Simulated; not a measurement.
The system is GaAs.

```xyz
2
Lattice="3.9079 0.0000 0.0000 -2.7795 2.7469 0.0000 -0.3633 -1.4560 3.6082" Properties=species:S:1:pos:R:3 pbc="T T T"
As    1.0747    2.6162    0.0000
Ga    1.8875   -0.4476    1.8041
```

Measurements of this composition are mostly on another form, of space group No. 216.

The cell isn't the ideal one: the cell as VASP's run set it.

```yaml
Program: unnamed code
Task: relaxation of cell and atoms
Functional: PBEsol
Dispersion: D3(BJ)
Potentials_or_basis: all-electron LAPW, scalar-relativistic
Basis_error_allowed: 0.001 eV/atom
k_mesh: 10 × 10 × 10
Occupations: fermi-dirac, width 0.1 eV
Spin: no spin polarisation
```

At the start: volume 19.37 Å³/atom.

**Question.** Where does the relaxation end?

**Answer.** Over 8 steps the energy falls by 48.5 meV/atom and the volume is 17.54 Å³/atom (-9.4 %); space group I-4m2 (No. 119, to 0.05 Å).

Step by step:
```
step  energy change (eV)  largest force (eV/Å)  volume (Å³)
   1              0.0000                0.0214        38.73
   2             -0.0827                0.0106        34.57
   3             -0.0861                0.0323        35.15
   4             -0.0888                0.0483        35.19
   5             -0.0964                0.0220        35.09
   6             -0.0968                0.0003        35.09
   7             -0.0969                0.0006        35.09
   8             -0.0969                0.0006        35.09
```

Final structure:
```xyz
2
Lattice="3.8037 -0.0471 -0.1055 -2.7385 2.6402 0.1055 -0.4335 -1.3372 3.5363" Properties=species:S:1:pos:R:3 pbc="T T T"
As    0.9615    2.3408    0.0000
Ga    1.8467   -0.2987    1.7154
```

The PBEsol+D3(BJ) cell relaxation behind this (2 atoms in its input) took 8 min on one thread of Intel Xeon at 2.7 GHz, with a peak memory of 0.59 GiB. Launch command: `dft run input.yaml --threads 1 --pin off --max-ram 3072MiB --backend cpu --events-out ev --progress --plain --runs-dir out`. The host was shared, and the unnamed code was a development build.
